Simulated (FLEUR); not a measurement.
**Cu2O (Cuprite): equation of state with PBEsol**

**Measured values to compare with.**

“Phonons, Nature of Bonding and Their Relation to Anomalous Thermal Expansion Behavior of M2O (M=Au, Ag, Cu)”, 2013, arxiv:1311.4701 quotes, for a bulk crystal of Cu2O: bulk modulus 112 GPa.

Cu2O (Cuprite):

```
Cu O
1.0
     4.26000    0.00000    0.00000
     0.00000    4.26000    0.00000
     0.00000    0.00000    4.26000
Cu O
4 2
Direct
  0.75000 0.25000 0.75000
  0.75000 0.75000 0.25000
  0.25000 0.75000 0.75000
  0.25000 0.25000 0.25000
  0.50000 0.50000 0.50000
  0.00000 0.00000 0.00000
```

| Quantity | Value |
| --- | --- |
| Program | FLEUR MaX-R8.1 (later development tree) |
| Task | equation of state |
| Functional | PBEsol |
| Potentials or basis | all-electron |
| Basis | FLAPW |
| Kmax | 5.54 1/bohr |
| k mesh | 6 × 6 × 6 |
| Occupations | fermi-dirac, width 0.05 eV |
| Spin | no spin polarisation |
| Gmax | 17.2 1/bohr |
| Muffin-tin radii | Cu 1.77, O 1.36 bohr |
| lmax | Cu 8, O 8 |
| Local orbitals a species | Cu 5, O 3 |

```yaml
Equilibrium_volume: 12.56 Å³/atom
Bulk_modulus: 130 GPa
Pressure_derivative_of_the_bulk_modulus: "4.3 (rough: it moves with the points fitted)"
```

Energy against volume, from the lowest point:
| volume (Å³/atom) | energy (meV/atom) |
| --- | --- |
| 12.112 | 5.71 |
| 12.369 | 0.00 |
| 12.885 | 2.01 |
| 13.400 | 19.20 |
| 13.658 | 32.46 |

Against the measured bulk modulus of Cu2O, 112 GPa (quoted in “Phonons, Nature of Bonding and Their Relation to Anomalous Thermal Expansion Behavior of M2O (M=Au, Ag, Cu)”, 2013, arxiv:1311.4701), the calculated 130 GPa is off by +16.5 %. The fit is for a static lattice scaled at fixed shape and fixed fractional positions.

Caveat: the run has no spin polarisation.
